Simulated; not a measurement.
**Nb₂N: a line through an energy map**

Aim: follow the energy of Nb2N (P-3m1, No. 164; 3 atoms in the cell) along one coordinate, lattice constant a (and b), with the other held at lattice constant c = 4.92 Å.

Program: an electronic-structure code. Level of theory: DFT PBEsol, scalar-relativistic, plane waves, PAW. These are calculated values, not measurements.

43 further runs of the same task are left out: 43 set aside as unsound or not needed. Runs told in other sessions of the task aren't counted.

## Step 1: The starting structure

Symmetry: P-3m1, No. 164, trigonal system. The conventional cell has a = 3.114 Å, b = 3.114 Å, c = 4.799 Å, α = 90.00°, β = 90.00°, γ = 120.00°. Nb (site symmetry 3m) is surrounded by 3 N at 2.15 Å. N (site symmetry -3m) has 6 Nb at 2.15 Å in its first shell of neighbours.

Coordinates:

```cif
data_structure
_symmetry_space_group_name_H-M 'P 1'
_symmetry_Int_Tables_number 1
_cell_length_a 3.1142
_cell_length_b 3.1142
_cell_length_c 4.7993
_cell_angle_alpha 90.000
_cell_angle_beta 90.000
_cell_angle_gamma 120.000
_cell_volume 40.31
loop_
_atom_site_label
_atom_site_type_symbol
_atom_site_fract_x
_atom_site_fract_y
_atom_site_fract_z
_atom_site_occupancy
Nb1 Nb 0.66667 0.33333 0.25388 1
Nb2 Nb 0.33333 0.66667 0.74612 1
N1 N 0.00000 0.00000 0.50000 1
```

It goes back to an entry of the Materials Project, which need not be the stable form.

This cell was relaxed beforehand with the same method: volume 13.44 Å³/atom, gap on the mesh none (metal).

## Step 2: What is varied

The energy is mapped over the lattice constants a and c of the conventional cell.

First coordinate, lattice constant a (and b): 9 values from 2.896 to 3.332 Å. Second coordinate, lattice constant c: 9 values from 4.56 to 5.04 Å.

Nothing else is relaxed (fractional coordinates fixed). Energies count from the relaxed crystal. Points are written as (first, second).

## Step 3: Grid point (2.896 Å, 4.92 Å)

Input file input.yaml:

```yaml
crystal:
  lattice:
    - [2.8962, 0.0, 0.0]
    - [-1.4481, 2.5081827744, 0.0]
    - [0.0, 0.0, 4.9193]
  atoms:
    - { symbol: Nb, position: [0.6666666667, 0.3333333333, 0.2538753011] }
    - { symbol: Nb, position: [0.3333333333, 0.6666666667, 0.7461246989] }
    - { symbol: "N", position: [0.0, 0.0, 0.5] }
basis:
  ecutwfc: 520.0
kpoints:
  mp_grid: { grid: [15, 15, 8] }
hamiltonian:
  xc: pbesol
  pseudopotentials: { kind: paw, paw: { folder: soft_1 } }
scf:
  occupations: { method: gaussian, width: 0.15 }
output:
  forces: true
  stress: true
  eigenvalues: true
```

Launch:

```
$ dft run input.yaml --threads 2 --pin off --max-ram 4096MiB --backend cpu --events-out ev --progress --plain --runs-dir out
```

The program printed, shortened:

```text
Warning: <dir> the record states the generating functional pbe (its physics header spells it `PBE`), which answers neither for hamiltonian.xc's functional nor for the pbesol family's — results may be inconsistent (PPs are generated against a specific XC)
[...]
Warning: RAYON_NUM_THREADS=2 ignored (pool sized by the plan → 2); use --threads N
[...]
Pseudopotentials: kind: paw
Pseudopotential: Nb, paw, valence charge 13, recommended cutoff 420 eV (normal), <dir>
Pseudopotential: N, paw, valence charge 5, recommended cutoff 420 eV (normal), <dir>
Functional definition: PBEsol
[...]
Crystal: 3 atoms, lattice volume = 35.735 Å³
Basis set: ecut = 520 eV, 979 PW (Γ), exchange–correlation on 48×48×80 points (8 copies of the dense FFT grid, shifted against one another)
Bands: 20, of which v1, the nominal top of the filled ones, is band 16 counted from 1 (15 counted from 0)
Symmetry: 12 space group operations
Space group: P-3m1 (ITA 164), of the structure as read, at distance tolerance 3.3e-5 Å
k-points: 192 of 1800
[...]
SCF iter   1: F=—  HF=-9372.817587 eV  |F-HF|=—  |Δ(HF+E_count)|=         —  Δρ=8.68e-2  dr2=4.09e0  ethr=3.10e-3  ⟨swp⟩=5.0  Hψ=16644  notcnv=0
[...]
SCF iter   8: F=-9371.516390 eV  HF=-9371.516390 eV  |F-HF|=3.09e-9  |Δ(HF+E_count)|=   4.16e-8  Δρ=4.20e-6  dr2=6.72e-9  ethr=3.23e-10  ⟨swp⟩=6.2  Hψ=16431  notcnv=0
[...]
SCF converged after 8 iterations
Free energy (F): -9371.516390 eV
[...]
E sigma→0 (E₀):  -9371.509062 eV
Entropy (-TS):   -0.014656 eV (-4.885 meV/atom)
Fermi energy:    21.186405 eV
[...]
--- Forces (eV/Å), atoms counted from 1 ---
  atom   1  Nb     0.00000000    -0.00000000    -1.99688478
  atom   2  Nb     0.00000000     0.00000000     1.99688478
  atom   3  N      0.00000000     0.00000000     0.00000000
[...]
--- Stress (GPa, compression-positive) ---
       52.937454       0.000000       0.000000
        0.000000      52.937454      -0.000000
        0.000000      -0.000000      26.066432
  P = ⅓ Tr σ = 43.9804 GPa (439.804 kbar)
--- Band table (eV; the first three rows and the last of 192) ---
  k-point 0: bands = ["-34.0233", "-33.7855", "-11.0746", "-9.5007", "-9.5007", "-9.4498", "-9.3722", "-9.3722", "4.4259", "12.9337", "14.9323", "14.9323", "17.9271", "19.6442", "20.7667", "20.7667", "21.8618", "21.9826", "21.9826", "22.6532"]
[...]
```

Wall time 5 s (2 threads of Arm Neoverse V1, shared host); peak memory 0.41 GiB.

On the map this point reads 253 meV/atom.

## Step 4: Grid point (2.951 Å, 4.92 Å)

Changes to input.yaml since step 3:

```diff
@@ -2,4 +2,4 @@
   lattice:
-    - [2.8962, 0.0, 0.0]
-    - [-1.4481, 2.5081827744, 0.0]
+    - [2.9507, 0.0, 0.0]
+    - [-1.47535, 2.5553811589, 0.0]
     - [0.0, 0.0, 4.9193]
@@ -22 +22,5 @@
   eigenvalues: true
+  write_density: true
+  write_potential: true
+  elf: true
+  volumetric_format: npy
```

Launch:

```
$ dft run input.yaml --threads 2 --pin off --max-ram 4096MiB --backend cpu --events-out ev --progress --plain --runs-dir out
```

The program printed, shortened:

```text
[...]
SCF converged after 8 iterations
Free energy (F): -9371.886770 eV
[...]
E sigma→0 (E₀):  -9371.879488 eV
Entropy (-TS):   -0.014565 eV (-4.855 meV/atom)
Fermi energy:    20.363910 eV
[...]
--- Forces (eV/Å), atoms counted from 1 ---
  atom   1  Nb    -0.00000000    -0.00000000    -1.33441272
  atom   2  Nb     0.00000000     0.00000000     1.33441272
  atom   3  N      0.00000000     0.00000000     0.00000000
[...]
--- Stress (GPa, compression-positive) ---
       35.001341       0.000000       0.000000
        0.000000      35.001341      -0.000000
        0.000000      -0.000000      14.326631
  P = ⅓ Tr σ = 28.1098 GPa (281.098 kbar)
--- Band table (eV; the first three rows and the last of 192) ---
  k-point 0: bands = ["-34.9027", "-34.6856", "-11.8422", "-10.4791", "-10.4791", "-10.3622", "-10.3497", "-10.3497", "3.6905", "12.2952", "14.2061", "14.2061", "17.0591", "19.0536", "19.9505", "19.9505", "20.9759", "20.9759", "21.0427", "21.7526"]
[...]
```

It took 6.7 s on 2 threads of Arm Neoverse V1, shared host; peak memory 0.42 GiB.

Density in a lattice plane of the grid's cell (edges 2.95 and 4.92 Å, at 0.000 of the third edge), which holds N.

Values in e/Å³, 12 rows by 8 columns:
```
0.17 0.18 0.22 0.29 0.32 0.29 0.22 0.18
0.20 0.21 0.31 0.55 0.73 0.55 0.31 0.21
0.30 0.30 0.41 0.85 1.19 0.85 0.41 0.30
0.84 0.67 0.50 0.62 0.79 0.62 0.50 0.67
2.83 1.97 0.80 0.42 0.36 0.42 0.80 1.97
3.39 3.04 1.08 0.40 0.28 0.40 1.08 3.04
2.83 1.97 0.80 0.42 0.36 0.42 0.80 1.97
0.84 0.67 0.50 0.62 0.79 0.62 0.50 0.67
0.30 0.30 0.41 0.85 1.19 0.85 0.41 0.30
0.20 0.21 0.31 0.55 0.73 0.55 0.31 0.21
0.17 0.18 0.22 0.29 0.32 0.29 0.22 0.18
0.17 0.17 0.20 0.23 0.25 0.23 0.20 0.17
```
Columns run along the first of these edges and rows up along the second, over one cell in 8 and 12 even steps from the bottom left corner. Atoms in the plane (fractional): N at (0.00, 0.50).

ELF in the same plane.

Ten even steps from '0' (0.04) to '9' (0.78):
```
55543322233455
54432222222344
43221223221223
32212345432122
43212456532123
76421345431246
99742123212479
99984211124899
35997311137995
02898421248982
35997311137995
99984211124899
99742123212479
76421345431246
43212356542123
32212345432122
43221223221223
54432222222344
55543322233455
66554433344556
```
Columns run along the first of these edges and rows up along the second, over one cell in 14 and 20 even steps from the bottom left corner. Atoms in the plane (fractional): N at (0.00, 0.50).

Both are smooth fields of the valence electrons: close to the nuclei they are not physical.

Maxima of ELF outside the ion cores: 0.79 in the shell around N, 0.6 Å from N; 0.73 between the atoms, 1.8 Å from Nb.

That is 130 meV/atom from the zero.

## Step 5: Point (3.005 Å, 4.92 Å)

Changes to input.yaml since step 4:

```diff
@@ -2,4 +2,4 @@
   lattice:
-    - [2.9507, 0.0, 0.0]
-    - [-1.47535, 2.5553811589, 0.0]
+    - [3.0052, 0.0, 0.0]
+    - [-1.5026, 2.6025795435, 0.0]
     - [0.0, 0.0, 4.9193]
@@ -22,5 +22 @@
   eigenvalues: true
-  write_density: true
-  write_potential: true
-  elf: true
-  volumetric_format: npy
```

Launch:

```
$ dft run input.yaml --threads 2 --pin off --max-ram 4096MiB --backend cpu --events-out ev --progress --plain --runs-dir out
```

The program printed, shortened:

```text
[...]
SCF converged after 7 iterations
Free energy (F): -9372.120723 eV
[...]
E sigma→0 (E₀):  -9372.113562 eV
Entropy (-TS):   -0.014322 eV (-4.774 meV/atom)
Fermi energy:    19.572720 eV
[...]
--- Forces (eV/Å), atoms counted from 1 ---
  atom   1  Nb     0.00000000    -0.00000000    -0.76796719
  atom   2  Nb     0.00000000     0.00000000     0.76796719
  atom   3  N     -0.00000000     0.00000000     0.00000000
[...]
--- Stress (GPa, compression-positive) ---
       19.670896       0.000000       0.000000
        0.000000      19.670896       0.000000
        0.000000       0.000000       4.578239
  P = ⅓ Tr σ = 14.6400 GPa (146.400 kbar)
--- Band table (eV; the first three rows and the last of 192) ---
  k-point 0: bands = ["-35.7493", "-35.5512", "-12.5852", "-11.4073", "-11.4073", "-11.2775", "-11.2775", "-11.2373", "3.0087", "11.7043", "13.5237", "13.5237", "16.2404", "18.4849", "19.1700", "19.1700", "20.0261", "20.0261", "20.2549", "20.8935"]
[...]
```

Wall time 5.1 s (2 threads of Arm Neoverse V1, shared host); peak memory 0.42 GiB.

Energy on the map's scale: 52 meV/atom.

## Step 6: Point (3.060 Å, 4.92 Å)

Changes to input.yaml since step 5:

```diff
@@ -2,4 +2,4 @@
   lattice:
-    - [3.0052, 0.0, 0.0]
-    - [-1.5026, 2.6025795435, 0.0]
+    - [3.0597, 0.0, 0.0]
+    - [-1.52985, 2.649777928, 0.0]
     - [0.0, 0.0, 4.9193]
```

Launch:

```
$ dft run input.yaml --threads 2 --pin off --max-ram 4096MiB --backend cpu --events-out ev --progress --plain --runs-dir out
```

The program printed, shortened:

```text
[...]
SCF converged after 8 iterations
Free energy (F): -9372.234718 eV
[...]
E sigma→0 (E₀):  -9372.227678 eV
Entropy (-TS):   -0.014081 eV (-4.694 meV/atom)
Fermi energy:    18.806001 eV
[...]
--- Forces (eV/Å), atoms counted from 1 ---
  atom   1  Nb    -0.00000000     0.00000000    -0.29343616
  atom   2  Nb    -0.00000000    -0.00000000     0.29343616
  atom   3  N      0.00000000     0.00000000     0.00000000
[...]
--- Stress (GPa, compression-positive) ---
        6.662272       0.000000       0.000000
        0.000000       6.662272       0.000000
        0.000000       0.000000      -3.522115
  P = ⅓ Tr σ = 3.2675 GPa (32.675 kbar)
--- Band table (eV; the first three rows and the last of 192) ---
  k-point 0: bands = ["-36.5642", "-36.3833", "-13.3050", "-12.2891", "-12.2891", "-12.1595", "-12.1595", "-12.0771", "2.3759", "11.1561", "12.8819", "12.8819", "15.4675", "17.9349", "18.4223", "18.4223", "19.1291", "19.1291", "19.4968", "20.0735"]
[...]
```

Wall time 6.2 s (2 threads of Arm Neoverse V1, shared host); peak memory 0.43 GiB.

On the map this point reads 14 meV/atom.

## Step 7: The run at (3.114 Å, 4.92 Å)

Changes to input.yaml since step 6:

```diff
@@ -2,4 +2,4 @@
   lattice:
-    - [3.0597, 0.0, 0.0]
-    - [-1.52985, 2.649777928, 0.0]
+    - [3.1142000138, 0.0, 0.0]
+    - [-1.5571000069, 2.6969763245, 0.0]
     - [0.0, 0.0, 4.9193]
```

Launch:

```
$ dft run input.yaml --threads 2 --pin off --max-ram 4096MiB --backend cpu --events-out ev --progress --plain --runs-dir out
```

The program printed, shortened:

```text
Warning: <dir> the record states the generating functional pbe (its physics header spells it `PBE`), which answers neither for hamiltonian.xc's functional nor for the pbesol family's — results may be inconsistent (PPs are generated against a specific XC)
[...]
Warning: RAYON_NUM_THREADS=2 ignored (pool sized by the plan → 2); use --threads N
[...]
Pseudopotentials: kind: paw
Pseudopotential: Nb, paw, valence charge 13, recommended cutoff 420 eV (normal), <dir>
Pseudopotential: N, paw, valence charge 5, recommended cutoff 420 eV (normal), <dir>
Functional definition: PBEsol
[...]
Crystal: 3 atoms, lattice volume = 41.317 Å³
Basis set: ecut = 520 eV, 1093 PW (Γ), exchange–correlation on 48×48×80 points (8 copies of the dense FFT grid, shifted against one another)
Bands: 20, of which v1, the nominal top of the filled ones, is band 16 counted from 1 (15 counted from 0)
Symmetry: 12 space group operations
Space group: P-3m1 (ITA 164), of the structure as read, at distance tolerance 3.5e-5 Å
k-points: 192 of 1800
[...]
SCF iter   1: F=—  HF=-9373.557334 eV  |F-HF|=—  |Δ(HF+E_count)|=         —  Δρ=7.83e-2  dr2=4.06e0  ethr=3.10e-3  ⟨swp⟩=5.0  Hψ=15812  notcnv=0
[...]
SCF iter   8: F=-9372.243340 eV  HF=-9372.243340 eV  |F-HF|=3.02e-9  |Δ(HF+E_count)|=   4.65e-8  Δρ=3.93e-6  dr2=6.92e-9  ethr=3.23e-10  ⟨swp⟩=6.2  Hψ=16056  notcnv=0
[...]
SCF converged after 8 iterations
Free energy (F): -9372.243340 eV
[...]
E sigma→0 (E₀):  -9372.236600 eV
Entropy (-TS):   -0.013479 eV (-4.493 meV/atom)
Fermi energy:    18.066004 eV
[...]
--- Forces (eV/Å), atoms counted from 1 ---
  atom   1  Nb     0.00000000    -0.00000000     0.10417842
  atom   2  Nb     0.00000000     0.00000000    -0.10417842
  atom   3  N      0.00000000     0.00000000     0.00000000
[...]
--- Stress (GPa, compression-positive) ---
       -4.403864       0.000000      -0.000000
       -0.000000      -4.403864       0.000000
       -0.000000      -0.000000     -10.055080
  P = ⅓ Tr σ = -6.2876 GPa (-62.876 kbar)
--- Band table (eV; the first three rows and the last of 192) ---
  k-point 0: bands = ["-37.3479", "-37.1827", "-14.0015", "-13.1276", "-13.1276", "-12.9988", "-12.9988", "-12.8828", "1.7875", "10.6465", "12.2776", "12.2776", "14.7368", "17.4017", "17.7050", "17.7050", "18.2820", "18.2820", "18.7667", "19.2903"]
[...]
```

It took 5.8 s on 2 threads of Arm Neoverse V1, shared host; peak memory 0.43 GiB.

On the map this point reads 11 meV/atom.

## Step 8: Point (3.278 Å, 4.92 Å)

Changes to input.yaml since step 7:

```diff
@@ -2,4 +2,4 @@
   lattice:
-    - [3.1142000138, 0.0, 0.0]
-    - [-1.5571000069, 2.6969763245, 0.0]
+    - [3.2777, 0.0, 0.0]
+    - [-1.63885, 2.838571466, 0.0]
     - [0.0, 0.0, 4.9193]
```

Launch:

```
$ dft run input.yaml --threads 2 --pin off --max-ram 4096MiB --backend cpu --events-out ev --progress --plain --runs-dir out
```

The program printed, shortened:

```text
[...]
SCF converged after 8 iterations
Free energy (F): -9371.759729 eV
[...]
E sigma→0 (E₀):  -9371.752250 eV
Entropy (-TS):   -0.014958 eV (-4.986 meV/atom)
Fermi energy:    16.013260 eV
[...]
--- Forces (eV/Å), atoms counted from 1 ---
  atom   1  Nb     0.00000000    -0.00000000     0.98860873
  atom   2  Nb     0.00000000     0.00000000    -0.98860873
  atom   3  N      0.00000000     0.00000000     0.00000000
[...]
--- Stress (GPa, compression-positive) ---
      -28.025657       0.000000       0.000000
        0.000000     -28.025657      -0.000000
        0.000000      -0.000000     -22.858622
  P = ⅓ Tr σ = -26.3033 GPa (-263.033 kbar)
--- Band table (eV; the first three rows and the last of 192) ---
  k-point 0: bands = ["-39.5187", "-39.3929", "-15.9551", "-15.4099", "-15.4099", "-15.2857", "-15.2857", "-15.1068", "0.2498", "9.3129", "10.6632", "10.6632", "12.7636", "15.7047", "15.7047", "15.8910", "16.0215", "16.0215", "16.7316", "17.1426"]
[...]
```

Run time: 6.6 s. Hardware: 2 threads of Arm Neoverse V1, shared host; peak memory 0.45 GiB.

Energy on the map's scale: 172 meV/atom.

## Step 9: Point (3.332 Å, 4.92 Å)

Changes to input.yaml since step 8:

```diff
@@ -2,4 +2,4 @@
   lattice:
-    - [3.2777, 0.0, 0.0]
-    - [-1.63885, 2.838571466, 0.0]
+    - [3.3322, 0.0, 0.0]
+    - [-1.6661, 2.8857698505, 0.0]
     - [0.0, 0.0, 4.9193]
```

Launch:

```
$ dft run input.yaml --threads 2 --pin off --max-ram 4096MiB --backend cpu --events-out ev --progress --plain --runs-dir out
```

The program printed, shortened:

```text
Warning: <dir> the record states the generating functional pbe (its physics header spells it `PBE`), which answers neither for hamiltonian.xc's functional nor for the pbesol family's — results may be inconsistent (PPs are generated against a specific XC)
[...]
Warning: RAYON_NUM_THREADS=2 ignored (pool sized by the plan → 2); use --threads N
[...]
Pseudopotentials: kind: paw
Pseudopotential: Nb, paw, valence charge 13, recommended cutoff 420 eV (normal), <dir>
Pseudopotential: N, paw, valence charge 5, recommended cutoff 420 eV (normal), <dir>
Functional definition: PBEsol
[...]
Crystal: 3 atoms, lattice volume = 47.304 Å³
Basis set: ecut = 520 eV, 1255 PW (Γ), exchange–correlation on 50×50×80 points (8 copies of the dense FFT grid, shifted against one another)
Bands: 20, of which v1, the nominal top of the filled ones, is band 16 counted from 1 (15 counted from 0)
Symmetry: 12 space group operations
Space group: P-3m1 (ITA 164), of the structure as read, at distance tolerance 3.6e-5 Å
k-points: 192 of 1800
[...]
SCF iter   1: F=—  HF=-9372.810291 eV  |F-HF|=—  |Δ(HF+E_count)|=         —  Δρ=7.34e-2  dr2=4.15e0  ethr=3.10e-3  ⟨swp⟩=5.0  Hψ=14944  notcnv=0
[...]
SCF iter   8: F=-9371.464925 eV  HF=-9371.464925 eV  |F-HF|=1.03e-8  |Δ(HF+E_count)|=   1.35e-7  Δρ=5.76e-6  dr2=2.17e-8  ethr=3.23e-10  ⟨swp⟩=5.9  Hψ=16070  notcnv=0
[...]
SCF converged after 8 iterations
Free energy (F): -9371.464925 eV
[...]
E sigma→0 (E₀):  -9371.457322 eV
Entropy (-TS):   -0.015207 eV (-5.069 meV/atom)
Fermi energy:    15.383051 eV
[...]
--- Forces (eV/Å), atoms counted from 1 ---
  atom   1  Nb     0.00000000    -0.00000000     1.20820823
  atom   2  Nb    -0.00000000     0.00000000    -1.20820823
  atom   3  N     -0.00000000     0.00000000     0.00000000
[...]
--- Stress (GPa, compression-positive) ---
      -33.341335       0.000000      -0.000000
        0.000000     -33.341335       0.000000
       -0.000000       0.000000     -25.507377
  P = ⅓ Tr σ = -30.7300 GPa (-307.300 kbar)
--- Band table (eV; the first three rows and the last of 192) ---
  k-point 0: bands = ["-40.1855", "-40.0704", "-16.5625", "-16.1008", "-16.1008", "-15.9788", "-15.9788", "-15.7884", "-0.1979", "8.9235", "10.1839", "10.1839", "12.1693", "15.0766", "15.0766", "15.3590", "15.3590", "15.4140", "16.1016", "16.4878"]
[...]
```

It took 6.6 s on 2 threads of Arm Neoverse V1, shared host; peak memory 0.45 GiB.

That is 270 meV/atom from the zero.

## Step 10: The line in numbers

```
lattice constant a (and b) (Å)  step  energy (meV/atom)  slope (meV/atom per Å)  pressure (GPa)  largest force on an atom (eV/Å)
                         2.896     3                253                   −2718              44                             2.00
                         2.951     4                130                   −1831              28                             1.33
                         3.005     5                 52                   −1048              15                             0.77
                         3.060     6                 14                    −361               3                             0.29
                         3.114     7                 11                     243              −6                             0.10
                         3.169     –                 39                     773             −14                             0.44
                         3.223     –                 94                    1232             −21                             0.73
                         3.278     8                172                    1628             −26                             0.99
                         3.332     9                270                    1969             −31                             1.21
```

Energies count from the relaxed crystal. Rows without a step come from runs not printed here or follow by symmetry. Slopes come from the forces (and the stress, where the cell changes), not from differences of energies.

Of the points computed the energy is lowest at 3.114 Å, 11 meV/atom from the zero. A fit to energies and slopes at the lowest point and its two neighbours puts the minimum at 3.0913 Å, with a curvature of about 11000 meV/atom per Å². The highest point computed, at 3.332 Å, lies 259 meV/atom above the lowest. This is one cut through a surface in two coordinates; the map's lowest point lies off it. The final runs have no spin polarisation, so a magnetic state may lie lower.
